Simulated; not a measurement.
Structure: NbTlTeO6 (Ima2) from a database structure, at its r2SCAN minimum. It is orthorhombic, Ima2 (No. 46); conventional cell a = 7.217 Å, b = 10.220 Å, c = 7.446 Å, 15.26 Å³ an atom. Around Nb lie 6 O at 1.82–2.16 Å; around Tl lie 2 O at 2.85 Å; around Te lie 6 O at 1.90–1.95 Å; around O lie 2 Te at 1.95 Å; around O lie 2 Nb at 1.82–2.16 Å; around O lie 1 Te at 1.90 Å and 1 Nb at 1.96 Å; around O lie 1 Te at 1.90 Å and 1 Nb at 2.01 Å and 1 Tl at 2.85 Å.

```
Nb Tl Te O
1.0
    -3.60866    5.11014    3.72278
     3.60866   -5.11014    3.72278
     3.60866    5.11014   -3.72278
Nb Tl Te O
2 2 2 12
Direct
  0.46865 0.47966 0.48899
  0.99067 0.97966 0.51101
  0.05136 0.67889 0.87247
  0.80642 0.17889 0.12753
  0.50329 0.00329 0.50000
  0.50329 0.50329 0.00000
  0.43705 0.75874 0.17832
  0.81642 0.74824 0.56817
  0.44263 0.76468 0.56724
  0.81052 0.74358 0.17898
  0.44263 0.37539 0.17795
  0.81052 0.13154 0.56693
  0.58042 0.25874 0.82168
  0.18007 0.24824 0.43183
  0.56461 0.24358 0.43307
  0.19744 0.26468 0.82205
  0.56461 0.63154 0.82102
  0.19744 0.87539 0.43276
```

4 runs of the program on this cell differ in the functional (and in the settings that go with it). Levels are in eV from each run's valence top; v1 is the last filled band, c1 the first empty one.

Run A, mean stress -1.6 GPa (compression positive):

| point | v5 | v3 | v1 | c1 | c2 | c3 |
| --- | --- | --- | --- | --- | --- | --- |
| Γ | -0.90 | -0.68 | -0.65 | 4.14 | 5.66 | 5.69 |
| X | -0.39 | -0.16 | 0.00 | 5.17 | 5.24 | 5.24 |
| F₀ | -0.45 | -0.27 | -0.02 | 4.90 | 5.22 | 5.39 |
| Λ₀ | -0.50 | -0.16 | -0.05 | 4.97 | 5.25 | 5.29 |

Run B, mean stress 0.0 GPa (compression positive):

| point | v5 | v3 | v1 | c1 | c2 | c3 |
| --- | --- | --- | --- | --- | --- | --- |
| Γ | -0.87 | -0.63 | -0.59 | 3.14 | 4.57 | 4.58 |
| X | -0.31 | -0.17 | -0.07 | 4.07 | 4.16 | 4.18 |
| F₀ | -0.48 | -0.24 | -0.09 | 3.84 | 4.13 | 4.31 |
| Λ₀ | -0.44 | -0.26 | -0.03 | 3.90 | 4.15 | 4.22 |

Run C, mean stress +5.0 GPa (compression positive):

| point | v5 | v3 | v1 | c1 | c2 | c3 |
| --- | --- | --- | --- | --- | --- | --- |
| Γ | -0.87 | -0.61 | -0.58 | 2.65 | 4.15 | 4.18 |
| X | -0.29 | -0.20 | -0.05 | 3.63 | 3.66 | 3.76 |
| F₀ | -0.50 | -0.24 | -0.08 | 3.37 | 3.62 | 3.90 |
| Λ₀ | -0.42 | -0.29 | -0.02 | 3.39 | 3.71 | 3.79 |

Run D, mean stress -1.7 GPa (compression positive):

| point | v5 | v3 | v1 | c1 | c2 | c3 |
| --- | --- | --- | --- | --- | --- | --- |
| Γ | -0.92 | -0.69 | -0.67 | 4.88 | 6.42 | 6.45 |
| X | -0.40 | -0.18 | 0.00 | 5.91 | 5.99 | 6.00 |
| F₀ | -0.47 | -0.29 | -0.03 | 5.65 | 5.97 | 6.14 |
| Λ₀ | -0.52 | -0.17 | -0.07 | 5.72 | 6.00 | 6.04 |

Question: Match the runs to PBE, r2SCAN, HSE06, PBE0.

Answer: A is HSE06, B is r2SCAN, C is PBE, D is PBE0. In order of the gap: PBE 2.65, r2SCAN 3.14, HSE06 4.14, PBE0 4.88 eV. The stress vanishes for r2SCAN, which relaxed the cell.

(Simulation; spin polarisation is off.)

Spin-orbit coupling is left out; in compounds of Pb, Bi, Tl or Hg it can lower a gap by up to about 1 eV, split its edges or invert the bands.

The program warns that its thresholds are loose for a hybrid's stress.

Wall time of the runs with 18 atoms in the input: PBE band structure, 4.1 s; r2SCAN single point, 5.3 s; r2SCAN relaxation, 15 s; PBE relaxation, 22 s; HSE06 single point, 2.5 min; PBE0 single point, 3.2 min. They ran on one NVIDIA H100 GPU, with 4 threads of AMD EPYC 7R13 (Zen 3). This isn't a like-for-like benchmark. The hosts were shared, so the times are rough. The program was a development build.
